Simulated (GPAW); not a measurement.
# Ga (Cmcm) in GPAW: a series of runs

Aim: see how the results for Ga move with the level of theory and the settings. Levels: PBEsol, PBEsol+D3. Tasks: relaxation of cell and atoms.

All numbers are computed with GPAW 26.7.0; they aren't measurements. Logs are shortened: lines on timing, memory, paths and dates and some standing lists are left out, and cuts for length are marked. The log counts tension as positive stress, the text compression.

### Step 1. The crystal as given

The structure is orthorhombic, space group Cmcm (No. 63). Conventional cell: a = 7.634 Å, b = 4.653 Å, c = 4.488 Å, α = 90.00°, β = 90.00°, γ = 90.00°. Ga (site symmetry m) is surrounded by 7 Ga at 2.48 to 2.76 Å.

This isn't the form of Ga at room conditions, which is orthorhombic.

### Step 2. Relaxation of cell and atoms, PBEsol

run.py

```python
from ase import Atoms
from ase.filters import FrechetCellFilter
from ase.io import write
from ase.optimize import BFGS
from gpaw import GPAW, PW, setup_paths

setup_paths.insert(0, '.')

atoms = Atoms(['Ga', 'Ga', 'Ga', 'Ga'],
              cell=[[3.81695661, -2.32662955, 0.0],
                    [3.81695661, 2.32662955, 0.0],
                    [0.0, 0.0, 4.488254]],
              scaled_positions=[[0.66555049, 0.00968539, 0.25],
                                [0.00968539, 0.66555049, 0.75],
                                [0.33444951, 0.99031461, 0.75],
                                [0.99031461, 0.33444951, 0.25]],
              pbc=True)

calc = GPAW(mode=PW(600),
            xc='PBEsol',
            kpts={'size': (6, 6, 5), 'gamma': True},
            occupations={'name': 'fermi-dirac', 'width': 0.05},
            nbands=16,
            convergence={'density': 1e-05, 'forces': 0.0001},
            maxiter=150,
            txt='gpaw.txt')
atoms.calc = calc
opt = BFGS(FrechetCellFilter(atoms), trajectory='relax.traj', logfile='-')
done = opt.run(fmax=0.02, steps=60)
calc.write('gs.gpw')
write('result.traj', atoms)
print('Converged:', done)
print('Cell:', atoms.cell.cellpar().round(4))
print('Volume:', round(atoms.get_volume(), 4))
print(atoms.get_scaled_positions().round(5))
```

Potentials or basis: PAW data sets generated in the run's folder for this functional, pw.

Run with:

```console
$ gpaw-setup -f PBEsol Ga
$ OMP_NUM_THREADS=1 python run.py
```

gpaw.txt:

```text
__  _  _
 | _ |_)|_||  |
 |__||  | ||/\| - 26.7.0

Input parameters:
  mode=PW(ecut=600.0),
  convergence={'density': 1e-05, 'forces': 0.0001},
  kpts=MonkhorstPack(size=(6, 6, 5), gamma=True),
  maxiter=150,
  nbands=16,
  occupations=Occupations(name='fermi-dirac', width=0.05),
  xc=XC(name='PBEsol')

Diagonalizing LCAO Hamiltonian
Converting LCAO to pw mode

         Ga    Ga

       Ga    Ga

Atoms  # Å, Bohr magnetons
|   | symbol |        x |         y |        z |    initial magnetic moments |
|---|--------|----------|-----------|----------|-----------------------------|
| 0 |     Ga | 2.577346 | -1.525955 | 1.122064 | ( 0.0000,  0.0000,  0.0000) |
| 1 |     Ga | 2.577346 |  1.525955 | 3.366191 | ( 0.0000,  0.0000,  0.0000) |
| 2 |     Ga | 5.056567 |  1.525955 | 3.366191 | ( 0.0000,  0.0000,  0.0000) |
| 3 |     Ga | 5.056567 | -1.525955 | 1.122064 | ( 0.0000,  0.0000,  0.0000) |

Unit cell  # Å
| periodic |        x |         y |        z |  lengths |    angles |
|----------|----------|-----------|----------|----------|-----------|
|      yes | 3.816957 | -2.326630 | 0.000000 | 4.470164 | 90.000000 |
|      yes | 3.816957 |  2.326630 | 0.000000 | 4.470164 | 90.000000 |
|      yes | 0.000000 |  0.000000 | 4.488254 | 4.488254 | 62.728872 |

Number of symmetries: 4
Symmetry operations  # r_c * U_cc + t_c -> r_c
|   | kind |            matrix            |
|---|------|------------------------------|
| 0 |  E   |  1, 0, 0,  0, 1, 0,  0, 0, 1 |
| 1 |  C2  |  0, 1, 0,  1, 0, 0,  0, 0,-1 |
| 2 |  σ   |  0,-1, 0, -1, 0, 0,  0, 0, 1 |
| 3 |  i   | -1, 0, 0,  0,-1, 0,  0, 0,-1 |
[... 109 lines left out ...]
SCF iterations
|iter     | |      energy | eigst |  dens |force |
|---------|-|-------------|-------|-------|------|
|iter:   1| |  -13.307411 | -0.71 |       |      |
|iter:   2| |  -13.306823 | -3.17 | -0.96 |      |
|iter:   3| |  -13.292476 | -3.11 | -0.98 |      |
|iter:   4| |  -13.291921 | -3.93 | -1.49 |      |
|iter:   5| |  -13.291965c| -5.71 | -2.60 |      |
|iter:   6| |  -13.291972c| -6.98 | -3.10 |      |
|iter:   7| |  -13.291972c| -8.24c| -3.97 |      |
|iter:   8| |  -13.291972c| -8.68c| -4.78 |      |
|iter:   9| |  -13.291972c| -9.49c| -5.70c|      |
|iter:  10| |  -13.291972c|-10.21c| -6.24c|-5.41c|

Converged in 10 steps
Energy contributions relative to reference atoms: (reference = -211377.741574)

Energy contributions:
  Kinetic:          46.320681
  Coulomb:         -37.544398
  Zero:              0.048335
  External:          0.000000
  Xc:              -22.112644
  Entropy:          -0.007891
  Spinorbit:         0.000000
  ----------------------------
  Free energy:     -13.295918
  Extrapolated:    -13.291972
[... 253 lines left out ...]
Atoms  # Å, Bohr magnetons
|   | symbol |        x |         y |        z |    initial magnetic moments |
|---|--------|----------|-----------|----------|-----------------------------|
| 0 |     Ga | 2.600485 | -1.510340 | 1.132188 | ( 0.0000,  0.0000,  0.0000) |
| 1 |     Ga | 2.600485 |  1.510340 | 3.396562 | ( 0.0000,  0.0000,  0.0000) |
| 2 |     Ga | 5.095533 |  1.510340 | 3.396562 | ( 0.0000,  0.0000,  0.0000) |
| 3 |     Ga | 5.095533 | -1.510340 | 1.132188 | ( 0.0000,  0.0000,  0.0000) |

Unit cell  # Å
| periodic |         x |         y |         z |  lengths |    angles |
|----------|-----------|-----------|-----------|----------|-----------|
|      yes |  3.848009 | -2.320170 | -0.000000 | 4.493369 | 89.999993 |
|      yes |  3.848009 |  2.320170 |  0.000000 | 4.493369 | 90.000007 |
|      yes | -0.000000 |  0.000001 |  4.528750 | 4.528750 | 62.176042 |

Number of symmetries: 4
Symmetry operations  # r_c * U_cc + t_c -> r_c
|   | kind |            matrix            |
|---|------|------------------------------|
| 0 |  E   |  1, 0, 0,  0, 1, 0,  0, 0, 1 |
| 1 |  C2  |  0, 1, 0,  1, 0, 0,  0, 0,-1 |
| 2 |  σ   |  0,-1, 0, -1, 0, 0,  0, 0, 1 |
| 3 |  i   | -1, 0, 0,  0,-1, 0,  0, 0,-1 |
[... 160 lines left out ...]
No gap
No difference between direct/indirect transitions

Stress tensor  # eV/Ang^3
|        x |         y |         z |
|----------|-----------|-----------|
| 0.001859 |  0.000000 |  0.000000 |
| 0.000000 |  0.005407 | -0.000000 |
| 0.000000 | -0.000000 | -0.000079 |

Forces  # eV/Ang
|        x |        y |        z |
|----------|----------|----------|
|  0.03950 |  0.00896 | -0.00000 |  # Ga   0
|  0.03950 | -0.00896 |  0.00000 |  # Ga   1
| -0.03950 | -0.00896 |  0.00000 |  # Ga   2
| -0.03950 |  0.00896 | -0.00000 |  # Ga   3
[... 7 lines left out ...]
Atoms  # Å, Bohr magnetons
|   | symbol |        x |         y |        z |    initial magnetic moments |
|---|--------|----------|-----------|----------|-----------------------------|
| 0 |     Ga | 2.603182 | -1.507933 | 1.133272 | ( 0.0000,  0.0000,  0.0000) |
| 1 |     Ga | 2.603182 |  1.507934 | 3.399815 | ( 0.0000,  0.0000,  0.0000) |
| 2 |     Ga | 5.098350 |  1.507934 | 3.399815 | ( 0.0000,  0.0000,  0.0000) |
| 3 |     Ga | 5.098350 | -1.507933 | 1.133272 | ( 0.0000,  0.0000,  0.0000) |

Unit cell  # Å
| periodic |         x |         y |         z |  lengths |    angles |
|----------|-----------|-----------|-----------|----------|-----------|
|      yes |  3.850766 | -2.318529 | -0.000000 | 4.494883 | 89.999992 |
|      yes |  3.850766 |  2.318529 |  0.000000 | 4.494883 | 90.000008 |
|      yes | -0.000000 |  0.000001 |  4.533087 | 4.533087 | 62.103922 |

Number of symmetries: 4
Symmetry operations  # r_c * U_cc + t_c -> r_c
|   | kind |            matrix            |
|---|------|------------------------------|
| 0 |  E   |  1, 0, 0,  0, 1, 0,  0, 0, 1 |
| 1 |  C2  |  0, 1, 0,  1, 0, 0,  0, 0,-1 |
| 2 |  σ   |  0,-1, 0, -1, 0, 0,  0, 0, 1 |
| 3 |  i   | -1, 0, 0,  0,-1, 0,  0, 0,-1 |
[... 109 lines left out ...]
SCF iterations
|iter     | |      energy | eigst |  dens |force |
|---------|-|-------------|-------|-------|------|
|iter:   1| |  -13.298595 | -3.80 |       |      |
|iter:   2| |  -13.298579 | -6.64 | -2.60 |      |
|iter:   3| |  -13.298481c| -5.65 | -2.64 |      |
|iter:   4| |  -13.298479c| -7.11 | -3.33 |      |
|iter:   5| |  -13.298480c| -8.22c| -3.96 |      |
|iter:   6| |  -13.298480c| -9.05c| -4.81 |      |
|iter:   7| |  -13.298480c| -9.54c| -5.38c|      |
|iter:   8| |  -13.298480c|-10.19c| -6.41c|-5.78c|

Converged in 8 steps
Energy contributions relative to reference atoms: (reference = -211377.741574)

Energy contributions:
  Kinetic:          42.358948
  Coulomb:         -34.268673
  Zero:              0.045953
  External:          0.000000
  Xc:              -21.430962
  Entropy:          -0.007491
  Spinorbit:         0.000000
  ----------------------------
  Free energy:     -13.302225
  Extrapolated:    -13.298480
[... 24 lines left out ...]
No gap
No difference between direct/indirect transitions

Stress tensor  # eV/Ang^3
|        x |         y |         z |
|----------|-----------|-----------|
| 0.002286 |  0.000000 |  0.000000 |
| 0.000000 |  0.005704 | -0.000000 |
| 0.000000 | -0.000000 |  0.000519 |

Forces  # eV/Ang
|        x |        y |        z |
|----------|----------|----------|
|  0.03484 |  0.00656 | -0.00000 |  # Ga   0
|  0.03484 | -0.00656 |  0.00000 |  # Ga   1
| -0.03484 | -0.00656 |  0.00000 |  # Ga   2
| -0.03484 |  0.00656 | -0.00000 |  # Ga   3
[... 7 lines left out ...]
Atoms  # Å, Bohr magnetons
|   | symbol |        x |         y |        z |    initial magnetic moments |
|---|--------|----------|-----------|----------|-----------------------------|
| 0 |     Ga | 2.614235 | -1.495894 | 1.137509 | ( 0.0000,  0.0000,  0.0000) |
| 1 |     Ga | 2.614235 |  1.495895 | 3.412525 | ( 0.0000,  0.0000,  0.0000) |
| 2 |     Ga | 5.105537 |  1.495895 | 3.412525 | ( 0.0000,  0.0000,  0.0000) |
| 3 |     Ga | 5.105537 | -1.495894 | 1.137509 | ( 0.0000,  0.0000,  0.0000) |

Unit cell  # Å
| periodic |         x |         y |         z |  lengths |    angles |
|----------|-----------|-----------|-----------|----------|-----------|
|      yes |  3.859886 | -2.308766 | -0.000000 | 4.497679 | 89.999988 |
|      yes |  3.859886 |  2.308766 |  0.000000 | 4.497679 | 90.000012 |
|      yes | -0.000000 |  0.000001 |  4.550034 | 4.550034 | 61.770961 |

Number of symmetries: 4
Symmetry operations  # r_c * U_cc + t_c -> r_c
|   | kind |            matrix            |
|---|------|------------------------------|
| 0 |  E   |  1, 0, 0,  0, 1, 0,  0, 0, 1 |
| 1 |  C2  |  0, 1, 0,  1, 0, 0,  0, 0,-1 |
| 2 |  σ   |  0,-1, 0, -1, 0, 0,  0, 0, 1 |
| 3 |  i   | -1, 0, 0,  0,-1, 0,  0, 0,-1 |
[... 160 lines left out ...]
No gap
No difference between direct/indirect transitions

Stress tensor  # eV/Ang^3
|        x |         y |         z |
|----------|-----------|-----------|
| 0.002799 |  0.000000 |  0.000000 |
| 0.000000 |  0.006333 | -0.000000 |
| 0.000000 | -0.000000 |  0.002686 |

Forces  # eV/Ang
|        x |        y |        z |
|----------|----------|----------|
| -0.00546 |  0.00010 | -0.00000 |  # Ga   0
| -0.00546 | -0.00010 |  0.00000 |  # Ga   1
|  0.00546 | -0.00010 |  0.00000 |  # Ga   2
|  0.00546 |  0.00010 | -0.00000 |  # Ga   3
[... 139 lines left out ...]
SCF iterations
|iter     | |      energy | eigst |  dens |force |
|---------|-|-------------|-------|-------|------|
|iter:   1| |  -13.302979 | -2.93 |       |      |
|iter:   2| |  -13.302812 | -5.68 | -2.16 |      |
|iter:   3| |  -13.301850c| -4.67 | -2.19 |      |
|iter:   4| |  -13.301833c| -6.34 | -2.91 |      |
|iter:   5| |  -13.301833c| -7.35 | -3.48 |      |
|iter:   6| |  -13.301833c| -8.12c| -4.37 |      |
|iter:   7| |  -13.301833c| -8.67c| -4.88 |      |
|iter:   8| |  -13.301833c| -9.34c| -5.92c|      |
|iter:   9| |  -13.301833c|-10.02c| -6.36c|-5.15c|

Converged in 9 steps
Energy contributions relative to reference atoms: (reference = -211377.741574)

Energy contributions:
  Kinetic:          41.845136
  Coulomb:         -33.848081
  Zero:              0.046197
  External:          0.000000
  Xc:              -21.342266
  Entropy:          -0.005638
  Spinorbit:         0.000000
  ----------------------------
  Free energy:     -13.304652
  Extrapolated:    -13.301833
[... 24 lines left out ...]
No gap
No difference between direct/indirect transitions

Stress tensor  # eV/Ang^3
|        x |         y |         z |
|----------|-----------|-----------|
| 0.001820 |  0.000000 |  0.000000 |
| 0.000000 |  0.005782 | -0.000000 |
| 0.000000 | -0.000000 |  0.003337 |

Forces  # eV/Ang
|        x |        y |        z |
|----------|----------|----------|
| -0.03970 |  0.00062 | -0.00000 |  # Ga   0
| -0.03970 | -0.00062 |  0.00000 |  # Ga   1
|  0.03970 | -0.00062 |  0.00000 |  # Ga   2
|  0.03970 |  0.00062 | -0.00000 |  # Ga   3
[... 817 lines left out ...]
Forces  # eV/Ang
|        x |        y |        z |
|----------|----------|----------|
| -0.00546 |  0.00655 |  0.00000 |  # Ga   0
| -0.00546 | -0.00655 | -0.00000 |  # Ga   1
|  0.00546 | -0.00655 | -0.00000 |  # Ga   2
|  0.00546 |  0.00655 |  0.00000 |  # Ga   3

# Writing to gs.gpw (mode='')
```

Run time: 5.7 min. Hardware: 1 thread of Arm Neoverse V1, shared host; peak memory 0.38 GiB.

What came out:

```
Free energy                            : -13.3070 eV
Relaxed volume                         : 20.00 Å³/atom
Relaxed cell                           : a = 4.480 Å, b = 4.480 Å, c = 4.551 Å, α = 90.00°, β = 90.00°, γ = 61.19°
Space group after relaxing (to 0.05 Å) : Cmcm (No. 63)
Energy gained by relaxing              : 3.1 meV/atom
Ionic steps                            : 10
Pressure after relaxing                : 0.0 GPa
Largest force after relaxing           : 0.009 eV/Å
Band gap on the k mesh                 : none (metal or under the smearing width)
```

Forces on the atoms (eV/Å):
```
Ga  -0.005  0.007  0.000
Ga  -0.005 -0.007  0.000
Ga   0.005 -0.007  0.000
Ga   0.005  0.007  0.000
```

Step by step:
| step | energy change (eV) | largest force (eV/Å) | pressure (GPa) | volume (Å³) |
| --- | --- | --- | --- | --- |
| 1 | 0.0000 | 0.0425 | 0.60 | 79.72 |
| 2 | -0.0006 | 0.0410 | 0.54 | 79.78 |
| 3 | -0.0061 | 0.0405 | -0.38 | 80.87 |
| 4 | -0.0065 | 0.0355 | -0.45 | 80.94 |
| 5 | -0.0085 | 0.0055 | -0.63 | 81.10 |
| 6 | -0.0099 | 0.0397 | -0.58 | 80.97 |
| 7 | -0.0112 | 0.0685 | -0.34 | 80.59 |
| 8 | -0.0119 | 0.0624 | -0.11 | 80.25 |
| 9 | -0.0124 | 0.0333 | 0.04 | 80.03 |
| 10 | -0.0126 | 0.0085 | 0.05 | 80.02 |

Final structure:
```
Ga
1.0
     3.85598   -2.27984    0.00000
     3.85598    2.27984    0.00000
     0.00000    0.00000    4.55103
Ga
4
Direct
  0.66176 0.01656 0.25000
  0.01656 0.66176 0.75000
  0.33824 0.98344 0.75000
  0.98344 0.33824 0.25000
```

Caveat: the real-space grid changes only in steps as the cell moves.

### Step 3. Relaxation of cell and atoms, PBEsol+D3

run.py: that of step 2 with these lines changed.

```diff
@@ -1,2 +1,3 @@
 from ase import Atoms
+from ase.calculators.mixing import SumCalculator
 from ase.filters import FrechetCellFilter
@@ -4,2 +5,3 @@
 from ase.optimize import BFGS
+from dftd3.ase import DFTD3
 from gpaw import GPAW, PW, setup_paths
@@ -26,3 +28,3 @@
             txt='gpaw.txt')
-atoms.calc = calc
+atoms.calc = SumCalculator([calc, DFTD3(method='pbesol', damping='d3zero')])
 opt = BFGS(FrechetCellFilter(atoms), trajectory='relax.traj', logfile='-')
```

Potentials or basis: PAW data sets generated in the run's folder for this functional, pw.

Run with:

```console
$ gpaw-setup -f PBEsol Ga
$ OMP_NUM_THREADS=1 python run.py
```

Wall time 5 min (1 thread of Arm Neoverse V1, shared host); peak memory 0.42 GiB.

Results (log left out):

| Property | Result |
| --- | --- |
| Free energy | -13.9027 eV |
| Relaxed volume | 19.61 Å³/atom |
| Relaxed cell | a = 4.459 Å, b = 4.459 Å, c = 4.514 Å, α = 90.00°, β = 90.00°, γ = 60.93° |
| Space group after relaxing (to 0.05 Å) | Cmcm (No. 63) |
| Energy gained by relaxing | 3.8 meV/atom |
| Ionic steps | 9 |
| Pressure after relaxing | 0.0 GPa |
| Largest force after relaxing | 0.013 eV/Å |
| Band gap on the k mesh | none (metal or under the smearing width) |
| Dispersion energy per atom | -0.150 eV |

Forces in eV/Å, atoms in the order of the input:
```
Ga   0.010  0.008  0.000
Ga   0.010 -0.008  0.000
Ga  -0.010 -0.008  0.000
Ga  -0.010  0.008  0.000
```

Stress tensor (GPa, compression positive):
```
 0.00  0.00  0.00
 0.00  0.02  0.00
 0.00  0.00 -0.12
```

Step by step:
| step | energy change (eV) | largest force (eV/Å) | pressure (GPa) | volume (Å³) |
| --- | --- | --- | --- | --- |
| 1 | 0.0000 | 0.0324 | -0.64 | 79.72 |
| 2 | -0.0006 | 0.0316 | -0.60 | 79.65 |
| 3 | -0.0075 | 0.0942 | 0.46 | 78.17 |
| 4 | -0.0082 | 0.0797 | 0.46 | 78.16 |
| 5 | -0.0119 | 0.0663 | 0.53 | 77.94 |
| 6 | -0.0124 | 0.0588 | 0.46 | 78.01 |
| 7 | -0.0152 | 0.0102 | -0.02 | 78.42 |
| 8 | -0.0152 | 0.0103 | -0.02 | 78.43 |
| 9 | -0.0153 | 0.0125 | -0.03 | 78.43 |

Final structure:
```
CELL_PARAMETERS angstrom
3.84300 -2.26055 0.00000
3.84300 2.26055 0.00000
0.00000 0.00000 4.51432
ATOMIC_POSITIONS crystal
Ga 0.66061 0.01825 0.25000
Ga 0.01825 0.66061 0.75000
Ga 0.33939 0.98175 0.75000
Ga 0.98175 0.33939 0.25000
```

Levels at points of the mesh, in eV from the Fermi level:
| k point | band 2 | band 3 | band 4 | band 5 | band 6 | band 7 | band 8 | band 9 | band 10 | band 11 |
| --- | --- | --- | --- | --- | --- | --- | --- | --- | --- | --- |
| (0.00, 0.00, 0.00) | -4.34 | -3.51 | -2.40 | -2.02 | -1.29 | 0.62 | 0.97 | 2.23 | 4.59 | 4.88 |
| (0.50, 0.00, 0.00) | -8.43 | -3.47 | -3.32 | -1.41 | -0.51 | -0.47 | -0.31 | 3.50 | 4.35 | 5.56 |
| (0.50, 0.50, 0.00) | -7.49 | -4.31 | -2.95 | -2.01 | -2.00 | 0.32 | 1.01 | 3.41 | 3.67 | 5.33 |

Caveat: the real-space grid changes only in steps as the cell moves; pairwise dispersion overbinds metals, which lowers pressure and volume.
